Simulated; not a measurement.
What is wrong with this input? (InAgS2)

The input below was meant for crystalline InAgS2, with PBE, plane waves and PAW.

```yaml
crystal:
  lattice:
    - [1.8799455725, 1.0853870823, 6.4547556852]
    - [-1.8799455725, 1.0853870823, 6.4547556852]
    - [0.0, -2.1707741647, 6.4547556852]
  atoms:
    - { symbol: In, position: [0.0, 0.0, 0.0] }
    - { symbol: Ag, position: [0.5, 0.5, 0.5] }
    - { symbol: S, position: [0.735, 0.735, 0.735] }
    - { symbol: S, position: [0.265, 0.265, 0.265] }
basis:
  ecutwfc: 420
kpoints:
  mp_grid: { grid: [9, 9, 9] }
hamiltonian:
  xc: pbe
scf:
  occupations: { method: gaussian, width: 0.02 }
  max_iter: 1
output:
  forces: true
  stress: true
  eigenvalues: true
```

Output, shortened (HF is the Harris–Foulkes energy, dr2 the density residual in eV):

```text
basis.fft_grid_basis auto: the FFT boxes are laid along the combinations [[1, 0, -1], [0, 1, -1], [0, 0, 1]] of the cell's own vectors, 3.760, 3.760 and 6.810 Å long. The dense box has 27×27×48 points. Along the cell's own vectors, as sized, it would have 48×48×48, 3.16 times as many. Of the 12 symmetry operations that the crystal satisfies within crystal.symmetry.tolerance (time reversal apart …
Pseudopotential: In, paw, valence charge 13, recommended cutoff 420 eV (normal)
Pseudopotential: Ag, paw, valence charge 19, recommended cutoff 420 eV (normal)
Pseudopotential: S, paw, valence charge 6, recommended cutoff 420 eV (normal)
Crystal: 4 atoms, lattice volume = 79.024 Å³
Basis set: ecut = 420 eV, 1539 PW (Γ), FFT grids on a1−a3, a2−a3, a3, exchange–correlation on 54×54×96 points (8 copies of the dense FFT grid, shifted against one another)
Bands: 27, of which v1, the nominal top of the filled ones, is band 22 counted from 1 (21 counted from 0)
Symmetry: 12 space group operations
Space group: R-3m (ITA 166), of the structure as read, at distance tolerance 4.3e-5 Å
k-points: 85 of 729
Initial density: superposition of atomic densities, corrected by the library's trained network
SCF iter   1: HF=-14993.526596 eV  Δρ=1.38e-3  dr2=1.11e-3
Error: did not converge after 1 iterations: dr2 = 1.11e-3 (threshold 1.00e-7), under the density mixer `msr1`, which `scf.mixing.algorithm: auto` chose by the deck's other keys (type `scf.mixing.algorithm: msr1` to keep it); raise `scf.max_iter`, which need not help a stalled SCF …
```

**Question.** Which fault does the input hold?
A. One k-point for a metal
B. A functional's name that the program doesn't know
C. A Hubbard U on a shell that the atom lacks
D. Cartesian positions typed as fractional ones
E. Too few SCF iterations allowed

**Answer.** E. The limit came before the density residual met its threshold. The cure is a higher or no limit.

Fix:

```diff
 scf:
-  max_iter: 1
```

With the mended input the run converges and gives a largest force of 1.901 eV/Å, a pressure of 7.17 GPa.

Run times: of two timed runs behind this (inputs of 4 atoms; 1 unconverged or failed), the shorter lasted 1.9 s of wall time and the longer 4.5 s, on 2 threads (processor not recorded). The program was a development build.
